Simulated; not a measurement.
AgSbO3:

```
Sb Ag O
1.0
     2.67111    1.54216    5.56880
    -2.67111    1.54216    5.56880
     0.00000   -3.08433    5.56880
Sb Ag O
2 2 6
Cartesian
  0.0000 0.0000 13.9856
  0.0000 0.0000 2.7208
  0.0000 0.0000 10.6716
  0.0000 0.0000 6.0348
  2.0588 0.0317 9.4728
  1.0020 1.7989 7.2336
  1.0569 -1.7672 7.2336
  -1.0569 1.7672 9.4728
  -1.0020 -1.7989 9.4728
  -2.0588 -0.0317 7.2336
```

The cell is a database's computed one.

Base run:

| Property | Result |
| --- | --- |
| Program | unnamed code |
| Functional | PBEsol |
| Potentials or basis | all-electron LAPW, scalar-relativistic |
| Cutoff | 407 eV (chosen from the basis error) |
| Basis error allowed | 0.002 eV/atom |
| k mesh | 6 × 6 × 6 |
| Occupations | fermi-dirac, width 0.05 eV |
| Spin | no spin polarisation |

Its results: pressure 1.1 GPa; largest force 0.391 eV/Å.

Problem. The run is repeated on the same cell with these changes: functional from PBEsol to LDA. What comes out?

Solution. Pressure -3.4 GPa; largest force 0.290 eV/Å.

LDA binds more tightly than PBEsol, so the same cell stands under less pressure.

Wall times with 10 atoms in the input: LDA band structure, 32 s; PBEsol band structure, 34 s. They ran on 8 threads of Intel Xeon Platinum 8488C (Sapphire Rapids). Each time covers all that its run computed. The hosts were shared with other jobs. The program was a development build.
